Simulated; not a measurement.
# TiPbO3: a phonon run

Aim: a sound phonon run of TiPbO3. The structure is shown as the input types it.


Method: DFT, PBEsol, all-electron LAPW, scalar-relativistic; harmonic phonons by finite displacements.

## 1. The system as given

It takes space group Pm-3m (No. 221, cubic). Conventional cell: a = 3.958 Å, b = 3.958 Å, c = 3.958 Å, α = 90.00°, β = 90.00°, γ = 90.00°. Ti (site symmetry m-3m) has 6 O at 1.98 Å as nearest neighbours. Pb (site symmetry m-3m) is surrounded by 12 O at 2.80 Å. O (site symmetry 4/mmm) has 2 Ti at 1.98 Å and 4 Pb at 2.80 Å as nearest neighbours.

As a file:

```
Ti Pb O
1.0
     3.95813    0.00000    0.00000
     0.00000    3.95813    0.00000
     0.00000    0.00000    3.95813
Ti Pb O
1 1 3
Direct
  0.50000 0.50000 0.50000
  0.00000 0.00000 0.00000
  0.00000 0.50000 0.50000
  0.50000 0.00000 0.50000
  0.50000 0.50000 0.00000
```

## 2. The calculation

input.yaml

```yaml
crystal:
  lattice:
    - [3.95813398401, 0.0, 0.0]
    - [0.0, 3.95813398401, 0.0]
    - [0.0, 0.0, 3.95813398401]
  atoms:
    - { symbol: Ti, position: [0.5, 0.5, 0.5] }
    - { symbol: Pb, position: [0.0, 0.0, 0.0] }
    - { symbol: O, position: [0.0, 0.5, 0.5] }
    - { symbol: O, position: [0.5, 0.0, 0.5] }
    - { symbol: O, position: [0.5, 0.5, 0.0] }
kpoints:
  mp_grid: { grid: [4, 4, 4] }
scf:
  occupations: { method: fermi_dirac, width: 0.3 }
  n_extra_bands: 0
  max_iter: 50
hamiltonian:
  xc: pbesol
  pseudopotentials: { kind: all_electron, lapw: { basis_error: 0.0005 } }
phonons:
  supercell: [1, 1, 1]
```

On the command line:

```bash
$ dft run input.yaml --threads 2 --pin off --max-ram 6144MiB --backend cpu --events-out ev --progress --plain --runs-dir out
```

What happens when this is run?

The program refused the input before any cycle. The line that matters: «inconsistent input (scf.n_extra_bands, scf.occupations.method): n_bands = 48 leaves no empty band above the 48 bands per channel that the deck's 96 electrons occupy ...»

Look at the input: scf.occupations.method is fermi_dirac; scf.occupations.width is 0.3; scf.n_extra_bands is 0. The band count leaves no room above the highest filled state.

Fix: delete scf.occupations.width and scf.n_extra_bands (the default then holds) and set scf.occupations.method to fixed.

Timing: the run behind this lasted 0.32 s of wall time on 2 threads of Arm Neoverse V1, with a peak memory of 0.069 GiB. The host was shared, and the program was a development build.
